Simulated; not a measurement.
Set up this calculation, as the native input.

| Item | Value |
| --- | --- |
| Task | phonons |
| Functional | PBEsol |
| Potentials or basis | built-in PAW |
| Cutoff | 420 eV (not typed: the program's choice for these potentials) |
| k mesh | 6 × 6 × 4 |
| Occupations | fixed |
| Spin | no spin polarisation |

The system is Zn2SeS.

```
Se Zn S
1.0
     3.90929    0.00000    0.00000
     0.00000    3.90929    0.00000
     0.00000    0.00000    5.52212
Se Zn S
1 2 1
Direct
  0.00000 0.00000 0.50000
  0.00000 0.50000 0.23694
  0.50000 0.00000 0.76306
  0.50000 0.50000 0.00000
```

The cell comes from a database or a generator and needn't be the stable form of this composition.

One way to write it, as run:

input.yaml

```yaml
crystal:
  lattice:
    - [3.90928706, 0.0, 0.0]
    - [0.0, 3.90928706, 0.0]
    - [0.0, 0.0, 5.52211514]
  atoms:
    - { symbol: Se, position: [0.0, 0.0, 0.5] }
    - { symbol: Zn, position: [0.0, 0.5, 0.23693637] }
    - { symbol: Zn, position: [0.5, 0.0, 0.76306363] }
    - { symbol: S, position: [0.5, 0.5, 0.0] }
hamiltonian:
  xc: pbesol
  pseudopotentials: { kind: paw }
kpoints:
  mp_grid: { grid: [6, 6, 4] }
scf:
  occupations: { method: fixed }
phonons:
  method: dfpt
  dielectric: true
  rigid_motions: translations
```

Potentials or basis: built-in PAW.

Launch:

```sh
$ dft run input.yaml --threads 2 --pin off --max-ram 5632MiB --backend cpu --events-out ev --progress --plain --runs-dir out
```

It gave:

```yaml
Band_gap_on_the_k_mesh: 1.49 eV, direct
Electronic_dielectric_tensor_diagonal: 6.77, 6.77, 6.75
Born_charges_mean_of_the_diagonal: Se -1.88; Zn +2.01; S -2.15 e
Highest_phonon_frequency_at_Γ_LO-TO_splitting_left_out: 278 cm⁻¹
Static_dielectric_tensor_diagonal: 9.93, 9.93, 9.90
```

Run time: 2.5 min on 2 threads of Arm Neoverse V1, on a shared host, peak memory 1.1 GiB.
